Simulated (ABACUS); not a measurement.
**SrHg under changes of volume**

One of the cells (30.932 Å³/atom); the others are scaled copies at fixed shape and fractional positions:

```
CELL_PARAMETERS angstrom
3.95500 0.00000 0.00000
0.00000 3.95500 0.00000
0.00000 0.00000 3.95500
ATOMIC_POSITIONS crystal
Hg 0.00000 0.00000 0.00000
Sr 0.50000 0.50000 0.50000
```

| Item | Value |
| --- | --- |
| Program | ABACUS 3.10.1 |
| Functional | PBE |
| Potentials or basis | PseudoDojo NC SR 0.4.1 PBE standard |
| Cutoff | 925 eV |
| Density cutoff | 3701 eV |
| Basis | plane waves |
| k mesh | 7 × 7 × 7 |
| Occupations | fermi-dirac, width 0.05 eV |
| Spin | no spin polarisation |

| volume (Å³/atom) | energy over the lowest point (meV/atom) | pressure (GPa) |
| --- | --- | --- |
| 29.076 | 40.81 | 4.2 |
| 29.695 | 26.50 | 3.2 |
| 30.313 | 15.63 | 2.4 |
| 30.932 | ? | ? |
| 31.551 | 2.86 | 1.0 |
| 32.169 | 0.32 | 0.4 |
| 32.788 | 0.00 | -0.2 |

What does the run at 30.932 Å³/atom give?

Energy over the lowest point 7.86 meV/atom; pressure 1.7 GPa.

Worked out: A Birch-Murnaghan fit of order 3 (a polynomial in V^(-2/3)) to the other rows has its minimum at 32.57 Å³/atom with B0 = V·E''(V) = 28 GPa and B' = 4.8. It gives 7.86 meV/atom at 30.932 Å³/atom, against the run's 7.86, and -dE/dV = 1.6 GPa, against 1.7.

Energies are extrapolated to zero smearing.

Run times: 7 timed runs behind this (PBE equation of state; inputs of 2 atoms) took 3.8 to 4.7 s of wall time each (median 3.8 s), on 4 MPI ranks of Intel Xeon 6975P-C (Granite Rapids). Launch command: `OMP_NUM_THREADS=1 mpirun -np 4 abacus > log`. The hosts were shared with other jobs, which can slow a run.
